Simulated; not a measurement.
A plane-wave DFT run (scalar-relativistic PAW potentials unless the input names others): input and command.

```yaml
crystal:
  lattice:
    - [0.0, 3.825, 3.825]
    - [3.825, 0.0, 3.825]
    - [3.825, 3.825, 0.0]
  atoms:
    - { symbol: Rb, position: [0.25, 0.25, 0.25] }
    - { symbol: Rb, position: [0.75, 0.75, 0.75] }
    - { symbol: S, position: [-0.0326797386, 0.0326797386, -0.0326797386] }
basis:
  ecutwfc: 420
kpoints:
  mp_grid: { grid: [6, 6, 6] }
hamiltonian:
  xc: lda
scf:
  occupations: { method: gaussian, width: 0.05 }
  max_iter: 50
output:
  forces: true
  eigenvalues: true
  stress: true
magnetization:
  spin_polarized: true
  initial_magnetization: 15
```

```bash
dft run input.yaml --threads 1 --pin off --max-ram 1228MiB --backend cpu --events-out ev --progress --plain --runs-dir out
```

Abridged log:
```
Basis set: ecut = 420 eV, 2133 PW (Γ)
Bands: 24, of which v1, the nominal top of the filled ones, is band 12 counted from 1 (11 counted from 0)
Symmetry: 8 space group operations
k-points: 30 of 216 (time reversal used)
SCF iter   1: F=—  HF=-7133.161917 eV  |F-HF|=—  |Δ(HF+E_count)|=         —  Δρ=9.56e-2 (↑9.56e-2 ↓3.22e-2) dr2=2.06e1  dr2_m=3.17e0  M=15.000 μB ∫|m|=15.000 μB  β_m=1.00  ethr=3.10e-3  ⟨swp⟩=10.1  Hψ=8431  notcnv=0
spin=Collinear: Kerker preconditioning applied to the charge; magnetization (m = ρ↑ − ρ↓) channel mixes plain (no charge-response kernel on spin).
SCF iter   2: F=—  HF=-7207.037400 eV  |F-HF|=—  |Δ(HF+E_count)|=         —  Δρ=1.02e-1 (↑7.67e-2 ↓1.02e-1) dr2=2.92e0  dr2_m=8.06e0  M=0.000 μB ∫|m|=0.422 μB  β_m=0.30  ethr=3.10e-3  ⟨swp⟩=3.0  Hψ=3547  notcnv=0  defer=87
Mixer restart at iter 2: flushing history
SCF iter   3: F=—  HF=-7210.470639 eV  |F-HF|=—  |Δ(HF+E_count)|=    3.43e0  Δρ=6.74e-2 (↑5.78e-2 ↓6.74e-2) dr2=5.20e-1  dr2_m=3.98e0  M=0.000 μB ∫|m|=0.331 μB  β_m=0.30  ethr=3.10e-3  ⟨swp⟩=3.3  Hψ=2999  notcnv=0  defer=104
SCF iter   4: F=—  HF=-7212.333656 eV  |F-HF|=—  |Δ(HF+E_count)|=    1.86e0  Δρ=4.46e-2 (↑4.31e-2 ↓4.46e-2) dr2=6.71e-2  dr2_m=1.96e0  M=0.000 μB ∫|m|=0.256 μB  β_m=0.30  ethr=2.17e-3  ⟨swp⟩=3.7  Hψ=2825  notcnv=0  defer=107
SCF iter   5: F=—  HF=-7213.295999 eV  |F-HF|=—  |Δ(HF+E_count)|=   9.62e-1  Δρ=3.10e-2 (↑3.10e-2 ↓3.05e-2) dr2=7.82e-3  dr2_m=9.69e-1  M=0.000 μB ∫|m|=0.195 μB  β_m=0.30  ethr=2.80e-4  ⟨swp⟩=3.5  Hψ=2976  notcnv=0  defer=111
SCF iter   6: F=—  HF=-7213.765153 eV  |F-HF|=—  |Δ(HF+E_count)|=   4.69e-1  Δρ=2.17e-2 (↑2.17e-2 ↓2.16e-2) dr2=7.46e-4  dr2_m=4.80e-1  M=0.000 μB ∫|m|=0.151 μB  β_m=0.30  ethr=3.26e-5  ⟨swp⟩=2.6  Hψ=2359  notcnv=0  defer=111
Mixer restart at iter 6: flushing history
spin-set hold released at iteration 6 (site moments contracting): the magnetisation degrees of freedom join the quasi-Newton model from the next iteration; the mixer history was flushed
SCF iter   7: F=—  HF=-7213.992013 eV  |F-HF|=—  |Δ(HF+E_count)|=   2.27e-1  Δρ=1.53e-2 (↑1.53e-2 ↓1.53e-2) dr2=5.08e-5  dr2_m=2.40e-1  M=0.000 μB ∫|m|=0.115 μB  β_m=0.65  ethr=3.11e-6  ⟨swp⟩=2.4  Hψ=1998  notcnv=0  defer=111
SCF iter   8: F=—  HF=-7214.217037 eV  |F-HF|=—  |Δ(HF+E_count)|=   2.25e-1  Δρ=1.21e-3 (↑1.21e-3 ↓1.51e-4) dr2=4.15e-3  dr2_m=3.35e-4  M=0.000 μB ∫|m|=0.016 μB  β_m=0.53  ethr=2.12e-7  ⟨swp⟩=3.5  Hψ=3440  notcnv=0  defer=111
SCF iter   9: F=—  HF=-7214.216024 eV  |F-HF|=—  |Δ(HF+E_count)|=   1.01e-3  Δρ=5.30e-4 (↑3.83e-4 ↓5.30e-4) dr2=6.72e-5  dr2_m=2.13e-4  M=0.000 μB ∫|m|=0.013 μB  β_m=0.67  ethr=2.12e-7  ⟨swp⟩=3.0  Hψ=2314  notcnv=0  defer=110
SCF iter  10: F=—  HF=-7214.216227 eV  |F-HF|=—  |Δ(HF+E_count)|=   2.03e-4  Δρ=2.11e-4 (↑2.11e-4 ↓1.99e-4) dr2=7.20e-7  dr2_m=4.29e-5  M=0.000 μB ∫|m|=0.006 μB  β_m=0.84  ethr=2.12e-7  ⟨swp⟩=2.2  Hψ=1738  notcnv=0  defer=110
SCF iter  11: F=—  HF=-7214.216287 eV  |F-HF|=—  |Δ(HF+E_count)|=   5.92e-5  Δρ=2.46e-5 (↑2.22e-5 ↓2.46e-5) dr2=1.50e-6  dr2_m=3.51e-7  M=0.000 μB ∫|m|=0.001 μB  β_m=0.72  ethr=3.00e-9  ⟨swp⟩=3.1  Hψ=2272  notcnv=0  defer=110
SCF iter  12: F=—  HF=-7214.216286 eV  |F-HF|=—  |Δ(HF+E_count)|=   8.12e-8  Δρ=5.40e-6 (↑4.84e-6 ↓5.40e-6) dr2=2.53e-8  dr2_m=2.41e-8  M=0.000 μB ∫|m|=0.000 μB  β_m=0.75  ethr=4.17e-10  ⟨swp⟩=8.9  Hψ=7488  notcnv=0
SCF iter  13: F=—  HF=-7214.216287 eV  |F-HF|=—  |Δ(HF+E_count)|=   2.32e-8  Δρ=1.74e-6 (↑1.74e-6 ↓1.01e-6) dr2=5.17e-9  dr2_m=1.37e-9  M=0.000 μB ∫|m|=0.000 μB  β_m=0.70  ethr=1.06e-10  ⟨swp⟩=4.1  Hψ=3447  notcnv=0
SCF iter  14: F=-7214.216287 eV  HF=-7214.216287 eV  |F-HF|=4.55e-12  |Δ(HF+E_count)|=  3.69e-10  Δρ=1.12e-7 (↑1.12e-7 ↓8.24e-8) dr2=1.54e-11  dr2_m=7.51e-12  M=0.000 μB ∫|m|=0.000 μB  ethr=2.15e-11  ⟨swp⟩=3.0  Hψ=2913  notcnv=0
SCF 1 converged in 14 iterations: F = -7214.216287 eV  dr2 = 1.54e-11
WARN: the starting moments were not kept: the SCF closed with an absolute magnetisation of 1.6e-6 μB, where they sum to 15 μB in size (3 sites). That is at most 0.1 of that sum. Measured as dr2_m measures the in/out step, that magnetisation stands 2.4e-13 eV from none, at or under the dr2_threshold of 1.0e-7 eV: it is no larger than a step whose dr2_m would equal this threshold. The system may hold no moment; this SCF shows only that its start led to no more than that. To try another start: raise the starting moments (crystal.atoms[].spin, magnetization.per_species, magnetization.initial_magne ...
SCF converged after 14 iterations
Magnetization: 0.0000 μB (12.0000 up, 12.0000 down)
Absolute magnetization: 0.0000 μB (∫|ρ↑−ρ↓|, with the PAW one-centre terms)
Spin contamination: 0.0000 ħ² per cell (⟨S²⟩ above its minimum at these occupations)
Per-site moments (μB) at R_I (Å): [(6.47807054e-8, 1.30959614), (6.47807056e-8, 1.30959614), (2.95188302e-7, 1.30959614)]
Free energy (F): -7214.216287 eV
Harris-Foulkes:  -7214.216287 eV  (|F-HF|=4.55e-12)
Internal energy: -7214.216287 eV  (E = F + TS)
E sigma→0 (E₀):  -7214.216287 eV
Fermi energy:    4.116870 eV
--- Forces (eV/Å), atoms counted from 1 ---
  atom   1  Rb     0.00000000    -0.26018006     0.00000000
  atom   2  Rb     0.00000000    -0.26018006     0.00000000
  atom   3  S      0.00000000     0.52036478     0.00000000
--- Stress (GPa, compression-positive) ---
       -0.501329       0.000000       0.000000
        0.000000      -0.797160       0.000000
        0.000000       0.000000      -0.501329
  P = ⅓ Tr σ = -0.5999 GPa (-5.999 kbar)
```

Apart from outputs and empty bands, the input differs from a reference run on usual settings in magnetization: not typed → {"spin_polarized": true, "initial_magnetization": 15}; scf.max_iter: not typed → 50. The reference, at the same geometry (not necessarily relaxed), gave pressure -0.60 GPa, largest force 0.520 eV/Å, gap on the mesh 1.78 eV. This run converged in 14 SCF iterations (reference: 6) with an energy at zero smearing within 0.01 meV/atom of the reference's, pressure -0.60 GPa, largest force 0.520 eV/Å, gap on the mesh 1.78 eV.

Run times: 3 timed runs behind this (inputs of 3 atoms) took 2.6 to 28 s of wall time each, on one thread (processor not recorded). The program was a development build.
